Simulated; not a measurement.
The system is Al2Os.

```
Os Al
1.0
    -1.57766    1.57766    4.15127
     1.57766   -1.57766    4.15127
     1.57766    1.57766   -4.15127
Os Al
1 2
Direct
  0.00000 0.00000 0.00000
  0.66133 0.66133 0.00000
  0.33867 0.33867 0.00000
```

The cell comes from a database or a generator and needn't be the stable form of this composition.

Base run:

- Program: an electronic-structure code
- Functional: RPBE
- Potentials or basis: built-in PAW
- Cutoff: 420 eV (not typed: the program's choice for these potentials)
- k mesh: 12 × 12 × 12
- Occupations: gaussian, width 0.1 eV
- Spin: no spin polarisation

Its results: band gap on the k mesh 0.38 eV, indirect (least direct gap 1.29 eV); pressure 7.7 GPa; largest force 0.147 eV/Å.

Q: The run is repeated on the same cell with these changes: functional from RPBE to LDA; occupations from gaussian, width 0.1 eV to gaussian, width 0.05 eV. What comes out?

A: Band gap on the k mesh 0.31 eV, indirect (least direct gap 1.19 eV); pressure -4.4 GPa; largest force 0.065 eV/Å.

Caveats: spin-orbit coupling is left out, which moves the levels of the heavy elements; the PAW data sets come from PBE, with cores solved anew for the run's functional, which leaves a small shift of forces and pressure.

A k mesh can miss the band edges.

Wall times with 3 atoms in the input: RPBE single point, 2 s; LDA single point, 2.9 s. They ran on 2 threads of Arm Neoverse V2. Launch command: `dft run input.yaml --threads 2 --pin off --max-ram 5632MiB --backend cpu --events-out ev --progress --plain --runs-dir out`. Each time covers all that its run computed. The hosts were shared, and the program was a development build.
